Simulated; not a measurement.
Input file:

```yaml
crystal:
  lattice:
    - [1.8141206013, -4.7313361343, 0.0]
    - [1.8141206013, 4.7313361343, 0.0]
    - [0.0, 0.0, 9.795341157]
  atoms:
    - { symbol: Ti, position: [0.3163274858, 0.6836725142, 0.75] }
    - { symbol: Ti, position: [0.6836725142, 0.3163274858, 0.25] }
    - { symbol: Al, position: [0.3603506819, 0.6396493181, 0.4447434665] }
    - { symbol: Al, position: [0.6396493181, 0.3603506819, 0.5552565335] }
    - { symbol: Al, position: [0.3603506819, 0.6396493181, 0.0552565335] }
    - { symbol: Al, position: [0.6396493181, 0.3603506819, 0.9447434665] }
    - { symbol: O, position: [0.1885986121, 0.8114013879, 0.5674438327] }
    - { symbol: O, position: [0.8114013879, 0.1885986121, 0.4325561673] }
    - { symbol: O, position: [0.8114013879, 0.1885986121, 0.0674438327] }
    - { symbol: O, position: [0.1885986121, 0.8114013879, 0.9325561673] }
    - { symbol: O, position: [0.4555348088, 0.5444651912, 0.6161724098] }
    - { symbol: O, position: [0.5444651912, 0.4555348088, 0.3838275902] }
    - { symbol: O, position: [0.7366093158, 0.2633906842, 0.75] }
    - { symbol: O, position: [0.2633906842, 0.7366093158, 0.25] }
    - { symbol: O, position: [0.4555348088, 0.5444651912, 0.8838275902] }
    - { symbol: O, position: [0.5444651912, 0.4555348088, 0.1161724098] }
basis:
  ecutwfc: 420
kpoints:
  mp_grid: { grid: [8, 8, 4] }
  band_path:
    path:
      - [[0.0, 0.0, 0.0], [-0.5, 0.5, 0.0], [-0.28675401, 0.71324599, 0.0]]
      - [[0.28675401, 0.28675401, 0.0], [0.0, 0.0, 0.0], [0.0, 0.0, 0.5], [0.28675401, 0.28675401, 0.5]]
      - [[-0.28675401, 0.71324599, 0.5], [-0.5, 0.5, 0.5], [-0.5, 0.5, 0.0]]
      - [[0.0, 0.0, 0.0], [0.0, 0.5, 0.0], [0.0, 0.5, 0.5], [0.0, 0.0, 0.5], [-0.5, 0.5, 0.5]]
    npoints: 10
hamiltonian:
  xc: pbe
  hubbard: { sites: [{ species: Ti, l: d, u_eff: 4.0 }] }
scf:
  occupations: { method: gaussian, width: 0.02 }
  n_extra_bands: 40
output:
  forces: true
  stress: true
  eigenvalues: true
  populations: true
  dos: { projected: true, de: 0.02, nscf_kmesh: { grid: [12, 12, 6] } }
  bader: false
  write_density: true
  write_potential: true
  elf: true
  volumetric_format: npy
```

Command:
```bash
dft run input.yaml --threads 4 --pin off --max-ram 10240MiB --backend cpu --events-out ev --progress --plain --runs-dir out
```

All numbers below come from DFT PBE+U, scalar-relativistic, plane waves, PAW.

Part of what the program printed, abridged:

```
Ti: projections on atomic orbitals take those of the free atom [Ne] 3s2 3p6 3d2 4s2, of charge +0.00 (hamiltonian.pseudopotentials.projection_atoms); the dataset's partial waves leave at most 4.1e-7 of an orbital's norm unspanned inside its sphere
Al: projections on atomic orbitals take those of the free atom [Ne] 3s2 3p1, of charge +0.00 (hamiltonian.pseudopotentials.projection_atoms); the dataset's partial waves leave at most 3.3e-8 of an orbital's norm unspanned inside its sphere
O: projections on atomic orbitals take those of the free atom [He] 2s2 2p4, of charge +0.00 (hamiltonian.pseudopotentials.projection_atoms); the dataset's partial waves leave at most 1.9e-8 of an orbital's norm unspanned inside its sphere
scf.n_extra_bands = 40 over 48 filled bands (N_el = 96.0): the run solves 88 bands
Pseudopotentials: kind: paw
Pseudopotential: Ti, paw, valence charge 12, recommended cutoff 420 eV (normal)
Pseudopotential: Al, paw, valence charge 3, recommended cutoff 420 eV (normal)
Pseudopotential: O, paw, valence charge 6, recommended cutoff 420 eV (normal)
Functional definition: PBE
Crystal: 16 atoms, lattice volume = 168.151 Å³
Basis set: ecut = 420 eV, 3285 PW (Γ), exchange–correlation on 72×72×144 points (8 copies of the dense FFT grid, shifted against one another)
Bands: 88, of which v1, the nominal top of the filled ones, is band 48 counted from 1 (47 counted from 0)
Symmetry: 8 space group operations
Space group: Cmcm (ITA 63), of the structure as read, at distance tolerance 5.5e-5 Å
k-points: 63 of 256
Initial density: superposition of atomic densities (chi_scale 0.1, normalization cell, long waves of neutral atoms under a Hubbard term (reshape's long-wave potential 0.06 eV rms, cloud 2.26 Å wide))
Initial wavefunctions: pseudopotential atomic-orbital guess
Functional: x = pbe(κ = 0.804, μ = 0.21951497), c = pbe(β = 0.06672455)
SCF iter   1: F=—  HF=-12844.603318 eV  |F-HF|=—  |Δ(HF+E_count)|=         —  Δρ=9.54e-2  dr2=1.67e1  ethr=3.10e-3  ⟨swp⟩=6.0  Hψ=25424  notcnv=0  defer=251
SCF iter   2: F=—  HF=-12840.605900 eV  |F-HF|=—  |Δ(HF+E_count)|=    4.00e0  Δρ=4.60e-2  dr2=3.25e0  ethr=3.10e-3  ⟨swp⟩=2.0  Hψ=9295  notcnv=0  defer=2168
SCF iter   3: F=—  HF=-12840.364177 eV  |F-HF|=—  |Δ(HF+E_count)|=   2.42e-1  Δρ=2.65e-2  dr2=1.26e0  ethr=3.10e-3  ⟨swp⟩=2.6  Hψ=5635  notcnv=0  defer=2168
SCF iter   4: F=—  HF=-12840.235322 eV  |F-HF|=—  |Δ(HF+E_count)|=   1.29e-1  Δρ=1.07e-2  dr2=1.26e-1  ethr=1.31e-3  ⟨swp⟩=2.1  Hψ=6639  notcnv=0  defer=2172
SCF iter   5: F=—  HF=-12840.269992 eV  |F-HF|=—  |Δ(HF+E_count)|=   3.47e-2  Δρ=4.07e-3  dr2=2.28e-2  ethr=1.31e-4  ⟨swp⟩=2.1  Hψ=6194  notcnv=0  defer=2170
SCF iter   6: F=—  HF=-12840.270079 eV  |F-HF|=—  |Δ(HF+E_count)|=   8.71e-5  Δρ=1.31e-3  dr2=2.75e-3  ethr=2.37e-5  ⟨swp⟩=2.0  Hψ=5819  notcnv=0  defer=2170
SCF iter   7: F=—  HF=-12840.273517 eV  |F-HF|=—  |Δ(HF+E_count)|=   3.44e-3  Δρ=4.93e-4  dr2=4.76e-4  ethr=2.86e-6  ⟨swp⟩=2.0  Hψ=6622  notcnv=0  defer=2170
SCF iter   8: F=—  HF=-12840.273757 eV  |F-HF|=—  |Δ(HF+E_count)|=   2.41e-4  Δρ=1.77e-4  dr2=6.84e-5  ethr=4.96e-7  ⟨swp⟩=2.0  Hψ=6622  notcnv=0  defer=2170
SCF iter   9: F=—  HF=-12840.273938 eV  |F-HF|=—  |Δ(HF+E_count)|=   1.80e-4  Δρ=3.12e-5  dr2=2.14e-6  ethr=7.13e-8  ⟨swp⟩=2.1  Hψ=5560  notcnv=0  defer=2170
SCF iter  10: F=—  HF=-12840.273939 eV  |F-HF|=—  |Δ(HF+E_count)|=   1.58e-6  Δρ=1.93e-5  dr2=5.68e-7  ethr=2.23e-9  ⟨swp⟩=2.0  Hψ=6294  notcnv=0  defer=2170
SCF iter  11: F=-12840.273939 eV  HF=-12840.273939 eV  |F-HF|=1.31e-8  |Δ(HF+E_count)|=   3.35e-8  Δρ=2.84e-6  dr2=1.30e-8  ethr=1.04e-10  ⟨swp⟩=14.6  Hψ=45574  notcnv=0
SCF 1 converged in 11 iterations: F = -12840.273939 eV  dr2 = 1.30e-8
SCF converged after 11 iterations
Free energy (F): -12840.273939 eV
Harris-Foulkes:  -12840.273939 eV  (|F-HF|=1.31e-8)
Internal energy: -12840.273939 eV  (E = F + TS)
E sigma→0 (E₀):  -12840.273939 eV
Fermi energy:    8.317371 eV
--- Per-component energies (eV) ---
  E_band       = -495.149551
  E_kinetic    = 2420.874083
  E_local      = -6224.746161  (includes V_loc(G=0)·N_el)
  E_nonlocal   = 517.419309
  E_hartree    = 2405.225425
  E_xc         = -1103.718465
  E_vxc        = -1317.422740  (∫ρ·V_xc dr)
  E_hubbard    = 6.423570  (on-site DFT+U / exact-exchange correction)
  E_vhub       = 4.494178  (the Hubbard potential's part of the band-sum identity)
  E_paw        = -5541.518584  (= ΣΔE_a)
  E_vpaw       = -706.243990  (= ΣTr[D̂ρ^β])
  E_aug_tail   = 0.025366  (compensation charges beyond the density's cutoff)
  E_ewald      = -5320.258483
  E_smearing   =  0.000000  (= −TS)
--- Forces (eV/Å), atoms counted from 1 ---
  atom   1  Ti     0.00000000     0.00044659     0.00000000
  atom   2  Ti     0.00000000    -0.00044659     0.00000000
  atom   3  Al     0.00000000     0.00089013     0.00060803
  atom   4  Al     0.00000000    -0.00089013    -0.00060803
  atom   5  Al     0.00000000     0.00089013    -0.00060803
  atom   6  Al     0.00000000    -0.00089013     0.00060803
  atom   7  O      0.00000000     0.00083490    -0.00129005
  atom   8  O      0.00000000    -0.00083490     0.00129005
  atom   9  O      0.00000000    -0.00083490    -0.00129005
  atom  10  O      0.00000000     0.00083490     0.00129005
  atom  11  O      0.00000000    -0.00105055    -0.00134114
  atom  12  O      0.00000000     0.00105055     0.00134114
  atom  13  O      0.00000000    -0.00085708     0.00000000
  atom  14  O      0.00000000     0.00085708     0.00000000
  atom  15  O      0.00000000    -0.00105055     0.00134114
  atom  16  O      0.00000000     0.00105055    -0.00134114
--- Stress (GPa, compression-positive) ---
       -0.008437       0.000000       0.000000
        0.000000       0.011753       0.000000
        0.000000       0.000000       0.013363
  P = ⅓ Tr σ = 0.0056 GPa (0.056 kbar)
--- Band table (eV; the first three rows and the last of 63) ---
  k-point 0: bands = ["-50.7835", "-50.7834", "-27.0344", "-27.0325", "-27.0056", "-27.0055", "-26.9646", "-26.9646", "-11.8948", "-11.3319", "-10.9834", "-10.3051", "-10.0232", "-9.8878", "-9.7200", "-9.6989", "-9.4742", "-9.3201", "1.2705", "1.6902", "1.7698", "1.7886", "1.8330", "2.0826", "2.1934", "2.2234", "2.6098", "3.1215", "3.2683", "3.3523", "3.9091", "3.9714", "3.9986", "4.5329", "4.5631", "4.6661", "4.7359", "5.0770", "5.1698", "5.2074", "5.4086", "5.4209", "5.6784", "5.7241", "5.7820", "6.1742", "6.3356", "6.5843", "10.2553", "10.2581", "10.3342", "10.5832", "11.6398", "11.7516", "11.7923", "11.8379", "12.3054", "12.4269", "12.6551", "14.7792", "14.8213", "15.3792", "16.6624", "1 ...
  k-point 1: bands = ["-50.7834", "-50.7834", "-27.0341", "-27.0328", "-27.0056", "-27.0055", "-26.9646", "-26.9646", "-11.8454", "-11.4930", "-10.8001", "-10.3572", "-10.0288", "-9.9637", "-9.6965", "-9.6494", "-9.4628", "-9.3431", "1.3150", "1.6063", "1.8061", "1.8077", "1.8290", "2.0903", "2.1701", "2.3285", "2.8077", "2.8388", "2.9640", "3.5747", "3.6786", "3.9094", "4.3489", "4.5351", "4.6439", "4.6494", "4.7112", "5.0059", "5.2157", "5.3123", "5.3588", "5.5420", "5.6987", "5.7024", "5.7723", "6.2063", "6.2312", "6.4572", "10.2558", "10.2578", "10.3721", "10.5477", "11.6563", "11.7354", "11.7760", "11.8199", "12.3803", "12.6105", "12.6541", "13.9786", "15.4955", "15.6340", "16.3286", "1 ...
  k-point 2: bands = ["-50.7834", "-50.7834", "-27.0334", "-27.0334", "-27.0055", "-27.0055", "-26.9646", "-26.9646", "-11.7033", "-11.7033", "-10.5371", "-10.5371", "-10.0242", "-10.0242", "-9.6515", "-9.6515", "-9.4042", "-9.4042", "1.4397", "1.4397", "1.8343", "1.8343", "1.9189", "1.9189", "2.4253", "2.4253", "2.6314", "2.6314", "3.1677", "3.1677", "3.8593", "3.8593", "4.5955", "4.5955", "4.6003", "4.6003", "4.8126", "4.8126", "5.2651", "5.2651", "5.5811", "5.5811", "5.7402", "5.7402", "5.8768", "5.8768", "6.2960", "6.2960", "10.2569", "10.2569", "10.4609", "10.4609", "11.6959", "11.6959", "11.7815", "11.7815", "12.5173", "12.5173", "13.2192", "13.2192", "15.8565", "15.8565", "16.3887", " ...
  k-point 62: bands = ["-50.7833", "-50.7833", "-27.0332", "-27.0332", "-27.0068", "-27.0068", "-26.9646", "-26.9646", "-11.3617", "-11.3617", "-10.6382", "-10.6382", "-10.3520", "-10.3520", "-9.6861", "-9.6861", "-9.3980", "-9.3980", "1.7986", "1.7986", "1.8479", "1.8479", "2.2221", "2.2221", "2.6731", "2.6731", "2.9956", "2.9956", "3.1856", "3.1856", "3.6109", "3.6109", "4.0406", "4.0406", "4.6462", "4.6462", "4.6733", "4.6733", "5.3283", "5.3283", "5.4713", "5.4713", "5.6347", "5.6347", "5.7367", "5.7367", "6.0294", "6.0294", "10.1298", "10.1298", "10.5537", "10.5537", "11.7423", "11.7423", "11.8976", "11.8976", "12.3240", "12.3240", "14.8476", "14.8476", "15.4025", "15.4025", "16.3701",  ...
Occupation matrices written to <dir>
--- Löwdin populations: 16 sites ---
  site symbol q [e]
     0     Ti     10.3766
     1     Ti     10.3766
     2     Al      1.7654
     3     Al      1.7654
     4     Al      1.7654
     5     Al      1.7654
     6      O      6.8160
     7      O      6.8160
     8      O      6.8160
     9      O      6.8160
    10      O      6.7247
    11      O      6.7247
    12      O      6.7107
    13      O      6.7107
    14      O      6.7247
    15      O      6.7247
  spilling = 0.006258 (of n_electrons = 96.000000)
```

The calculation finished and met its thresholds.

Time: 52 s on 4 threads of Intel(R) Xeon(R) Platinum 8488C (Sapphire Rapids) (shared host), peak memory 2.6 GiB.